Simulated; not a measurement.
Input file:

```yaml
crystal:
  lattice:
    - [5.52541989, 0.0, 0.0]
    - [0.0, 7.83305334, 0.0]
    - [0.0, 0.0, 5.49136864]
  atoms:
    - { symbol: Cs, position: [0.0, 0.0, 0.24181587] }
    - { symbol: Cs, position: [0.5, 0.5, 0.75818413] }
    - { symbol: I, position: [-0.0240090351, 0.5239280893, 0.3163346124] }
    - { symbol: I, position: [0.5, 0.0, 0.73765375] }
basis:
  ecutwfc: 420
kpoints:
  mp_grid: { grid: [4, 4, 4] }
hamiltonian:
  xc: pbe
scf:
  occupations: { method: gaussian, width: 0.02 }
output:
  forces: true
  stress: true
  eigenvalues: true
```

Launched with
```bash
dft run input.yaml --threads 1 --pin off --max-ram 1331MiB --backend cpu --events-out ev --progress --plain --runs-dir out
```

The calculation used DFT PBE, scalar-relativistic, plane waves, PAW.

Abridged output (iterations and final results):

```
SCF iter   1: F=—  HF=-26373.556807 eV  |F-HF|=—  |Δ(HF+E_count)|=         —  Δρ=2.81e-4  dr2=3.71e-4  ethr=1.77e-3  ⟨swp⟩=12.5  Hψ=6472  notcnv=0
SCF iter   2: F=—  HF=-26373.557724 eV  |F-HF|=—  |Δ(HF+E_count)|=   9.17e-4  Δρ=1.87e-4  dr2=1.32e-4  ethr=7.14e-7  ⟨swp⟩=3.0  Hψ=3073  notcnv=0  defer=67
SCF iter   3: F=—  HF=-26373.557943 eV  |F-HF|=—  |Δ(HF+E_count)|=   2.20e-4  Δρ=5.34e-5  dr2=1.71e-5  ethr=2.54e-7  ⟨swp⟩=2.0  Hψ=1726  notcnv=0  defer=32
automatic band count: iteration 3 solves 31 bands in place of 32: the levels show a gap, and the empty bands left out lie too high to hold charge; the band table lists the bands solved (type scf.n_extra_bands for more)
SCF iter   4: F=—  HF=-26373.557962 eV  |F-HF|=—  |Δ(HF+E_count)|=   1.85e-5  Δρ=2.10e-5  dr2=1.84e-6  ethr=3.29e-8  ⟨swp⟩=2.0  Hψ=2006  notcnv=0  defer=32
SCF iter   5: F=—  HF=-26373.557965 eV  |F-HF|=—  |Δ(HF+E_count)|=   2.69e-6  Δρ=7.31e-6  dr2=1.88e-7  ethr=3.53e-9  ⟨swp⟩=2.1  Hψ=1594  notcnv=0  defer=32
SCF iter   6: F=-26373.557965 eV  HF=-26373.557965 eV  |F-HF|=2.72e-8  |Δ(HF+E_count)|=   3.95e-7  Δρ=1.66e-6  dr2=1.12e-8  ethr=1.92e-10  ⟨swp⟩=11.9  Hψ=5559  notcnv=0
SCF 1 converged in 6 iterations: F = -26373.557965 eV  dr2 = 1.12e-8
SCF converged after 6 iterations
Free energy (F): -26373.557965 eV
Harris-Foulkes:  -26373.557965 eV  (|F-HF|=2.72e-8)
Internal energy: -26373.557965 eV  (E = F + TS)
E sigma→0 (E₀):  -26373.557965 eV
Fermi energy:    3.755872 eV
--- Per-component energies (eV) ---
  E_band       = -962.499698
  E_kinetic    = 662.785905
  E_local      = -5501.241670  (includes V_loc(G=0)·N_el)
  E_nonlocal   = -120.015088
  E_hartree    = 2692.285380
  E_xc         = -605.512474
  E_vxc        = -510.997826  (∫ρ·V_xc dr)
  E_paw        = -19767.636177  (= ΣΔE_a)
  E_vpaw       = -877.600137  (= ΣTr[D̂ρ^β])
  E_aug_tail   = -0.000021  (compensation charges beyond the density's cutoff)
  E_ewald      = -3734.223819
  E_smearing   =  0.000000  (= −TS)
--- Forces (eV/Å), atoms counted from 1 ---
  atom   1  Cs    -0.00291257     0.10862863    -0.00248426
  atom   2  Cs    -0.14682022     0.01010010     0.26260643
  atom   3  I      0.15744448    -0.15464167    -0.30380418
  atom   4  I     -0.00767049     0.03586651     0.04360857
--- Stress (GPa, compression-positive) ---
        0.463013       0.025448      -0.193505
        0.025448       0.180044      -0.058028
       -0.193505      -0.058028       0.367667
  P = ⅓ Tr σ = 0.3369 GPa (3.369 kbar)
--- Band table (eV; the first three rows and the last of 36) ---
  k-point 0: bands = ["-40.7432", "-40.7420", "-40.7414", "-40.7405", "-40.7401", "-40.7367", "-40.7364", "-40.7351", "-40.7347", "-40.7347", "-18.1427", "-18.1159", "-8.4025", "-8.3556", "-5.0944", "-5.0064", "-4.9943", "-4.9445", "-4.9361", "-4.9297", "1.4860", "1.6841", "1.7019", "1.7822", "1.7978", "1.8124", "5.6994", "6.3568", "7.4573", "7.4867", "7.5783"]
  k-point 1: bands = ["-40.7432", "-40.7420", "-40.7414", "-40.7405", "-40.7401", "-40.7367", "-40.7364", "-40.7351", "-40.7347", "-40.7347", "-18.1409", "-18.1149", "-8.4170", "-8.3743", "-5.0699", "-4.9844", "-4.9622", "-4.9525", "-4.9380", "-4.9093", "1.4111", "1.4583", "1.5103", "1.5734", "1.6536", "1.7748", "6.3989", "6.9670", "7.3627", "7.7255", "8.0498"]
  k-point 2: bands = ["-40.7432", "-40.7420", "-40.7414", "-40.7405", "-40.7401", "-40.7367", "-40.7364", "-40.7351", "-40.7347", "-40.7347", "-18.1391", "-18.1140", "-8.4314", "-8.3931", "-5.0245", "-4.9943", "-4.9494", "-4.9444", "-4.9208", "-4.8920", "1.1585", "1.2000", "1.4594", "1.5174", "1.5380", "1.7311", "7.3229", "7.4527", "7.6303", "7.8582", "8.3933"]
  k-point 35: bands = ["-40.7432", "-40.7420", "-40.7414", "-40.7405", "-40.7401", "-40.7367", "-40.7364", "-40.7351", "-40.7347", "-40.7347", "-18.1368", "-18.1114", "-8.4046", "-8.3676", "-5.0604", "-5.0590", "-5.0557", "-5.0414", "-4.9201", "-4.9081", "1.3761", "1.3876", "1.5589", "1.5834", "1.6243", "1.6483", "7.3257", "7.4155", "7.4961", "7.5415", "8.5335"]
```

Self-consistency was reached.

Cost: the PBE single point behind this (4 atoms in its input) took 24 s of wall time on one thread (processor not recorded). The program was a development build.
